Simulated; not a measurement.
Debugging a calculation of SiO$_{2}$

The input below was meant for crystalline SiO$_{2}$, with PBE, plane waves and PAW.

```yaml
crystal:
  lattice:
    - [5.0605222284, 0.0, 0.0]
    - [-2.5302611142, 4.3825408062, 0.0]
    - [0.0, 0.0, 5.54135331]
  atoms:
    - { symbol: Si, position: [0.0, 0.5, 0.3333333333] }
    - { symbol: Si, position: [0.5, 0.5, 0.6666666667] }
    - { symbol: Si, position: [0.5, 0.0, 0.0] }
    - { symbol: O, position: [0.58278926, 0.79139463, 0.8333333333] }
    - { symbol: O, position: [0.79139463, 0.58278926, 0.5] }
    - { symbol: O, position: [0.79139463, 0.20860537, 0.1666666667] }
    - { symbol: O, position: [0.41721074, 0.20860537, 0.8333333333] }
    - { symbol: O, position: [0.20860537, 0.41721074, 0.5] }
    - { symbol: O, position: [0.20860537, 0.79139463, 0.1666666667] }
basis:
  ecutwfc: 90
kpoints:
  mp_grid: { grid: [6, 6, 4] }
hamiltonian:
  xc: pbe
scf:
  occupations: { method: gaussian, width: 0.02 }
  max_iter: 90
output:
  forces: true
  stress: true
  eigenvalues: true
```

Command:

```bash
dft run input.yaml --threads 2 --pin off --max-ram 5120MiB --backend cpu --events-out ev --progress --plain --runs-dir out
```

Output, shortened (HF is the Harris–Foulkes energy, dr2 the density residual in eV):

```text
Warning: basis.ecutwfc = 90 eV is below the records' recommended 420 eV, and the density's cutoff is lower with it unless basis.ecutrho_ratio is high enough to keep the records' density cutoff: compare with a run at a higher cutoff
Pseudopotential: Si, paw, valence charge 4, recommended cutoff 420 eV (normal)
Pseudopotential: O, paw, valence charge 6, recommended cutoff 420 eV (normal)
Crystal: 9 atoms, lattice volume = 122.896 Å³
Basis set: ecut = 90 eV, 225 PW (Γ), exchange–correlation on 32×32×36 points (8 copies of the dense FFT grid, shifted against one another)
Bands: 33, of which v1, the nominal top of the filled ones, is band 24 counted from 1 (23 counted from 0)
Symmetry: 12 space group operations
Space group: P6422 (ITA 181), of the structure as read, at distance tolerance 5.0e-5 Å
k-points: 21 of 144 (time reversal used)
Initial density: superposition of atomic densities, corrected by the library's trained network
SCF iter   1: HF=-5099.421794 eV  Δρ=5.47e-1  dr2=2.44e2
SCF iter   2: HF=-4963.042255 eV  Δρ=6.15e-2  dr2=4.95e0
SCF iter   3: HF=-4962.731913 eV  Δρ=2.25e-2  dr2=6.78e-1
automatic band count: iteration 3 solves 32 bands in place of 33: the levels show a gap, and the empty bands left out lie too high to hold charge; the band table lists the bands solved (type scf.n_extra_bands for more)
SCF iter   4: HF=-4963.259807 eV  Δρ=2.30e-3  dr2=7.34e-3
automatic band count: iteration 4 solves 31 bands in place of 32: the levels show a gap, and the empty bands left out lie too high to hold charge; the band table lists the bands solved (type scf.n_extra_bands for more)
   ...
automatic band count: iteration 6 solves 30 bands in place of 31: the levels show a gap, and the empty bands left out lie too high to hold charge; the band table lists the bands solved (type scf.n_extra_bands for more)
SCF iter   7: HF=-4963.249599 eV  Δρ=5.10e-5  dr2=2.07e-6
SCF iter   8: HF=-4963.249599 eV  Δρ=2.00e-5  dr2=3.31e-7
SCF iter   9: F=-4963.249599 eV  HF=-4963.249599 eV  Δρ=3.32e-6  dr2=7.54e-9
SCF 1 converged in 9 iterations: F = -4963.249599 eV  dr2 = 7.54e-9
SCF converged after 9 iterations
Free energy (F): -4963.249599 eV
E sigma→0 (E₀):  -4963.249599 eV
Fermi energy:    6.185546 eV
--- Forces (eV/Å), atoms counted from 1 ---
  atom   1  Si    -0.00000000     0.00000000     0.00000000
  atom   2  Si     0.00000000    -0.00000000     0.00000000
  atom   3  Si     0.00000000     0.00000000     0.00000000
  atom   4  O      4.81518807     2.78005013     0.00000000
  atom   5  O      0.00000000     5.56010025     0.00000000
  atom   6  O      4.81518807    -2.78005013    -0.00000000
  atom   7  O     -4.81518807    -2.78005013    -0.00000000
  atom   8  O     -0.00000000    -5.56010025    -0.00000000
  atom   9  O     -4.81518807     2.78005013     0.00000000
--- Stress (GPa, compression-positive) ---
       70.993385       0.000000       0.000000
        0.000000      70.993385       0.000000
        0.000000      -0.000000      63.002407
  P = ⅓ Tr σ = 68.3297 GPa (683.297 kbar)
```

**Question.** The run converged, but its numbers aren't those of the intended crystal and state. Why?

**Answer.** The fault is a cutoff far under the potentials' need. The plane waves can't represent the pseudo-wavefunctions. The cure is the recommended cutoff.

Fix (which also takes the iteration limit of the reference run):

```diff
 basis:
-  ecutwfc: 90
+  ecutwfc: 420
 scf:
-  max_iter: 90
```

Result of the mended run: a pressure of 4.98 GPa, a largest force of 0.248 eV/Å. The faulty run's energy lay 39.88 eV per atom higher.

The mended run took 2.2 s on 2 threads of Intel(R) Xeon(R) 6975P-C (Granite Rapids) (shared host), peak memory 0.41 GiB.

This form isn't the usual stable structure of the compound.